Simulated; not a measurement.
Si2Mo: the effect of functional

Si2Mo:

```xyz
3
Lattice="-1.5893 1.5893 3.9041 1.5893 -1.5893 3.9041 1.5893 1.5893 -3.9041" Properties=species:S:1:pos:R:3 pbc="T T T"
Mo    0.0000    0.0000    0.0000
Si    0.0000    0.0000    5.2081
Si    0.0000    0.0000    2.6001
```

The cell isn't the ideal one: volume scaled by 0.98.

Alike in all runs:

| Property | Result |
| --- | --- |
| Program | unnamed code |
| Task | single point |
| Potentials or basis | all-electron LAPW, scalar-relativistic |
| Cutoff | 208 eV (chosen from the basis error) |
| Basis error allowed | 0.002 eV/atom |
| k mesh | 12 × 12 × 12 |
| Occupations | fermi-dirac, width 0.05 eV |
| Spin | no spin polarisation |

| functional | pressure (GPa) | largest force (eV/Å) |
| --- | --- | --- |
| LDA | ? | ? |
| PBEsol | 1.8 | 0.30 |
| r2SCAN | 3.2 | 0.32 |

Task: What does the run with functional LDA give?

Result: Pressure -1.8 GPa; largest force 0.34 eV/Å.

Wall-clock times with 3 atoms in the input: PBEsol single point, 20 s; LDA single point, 22 s; r2SCAN single point, 24 s. They ran on 2 threads of Arm Neoverse V2. The times give a sense of scale, and aren't a controlled comparison. The hosts were shared, so the times are rough. The program was a development build.
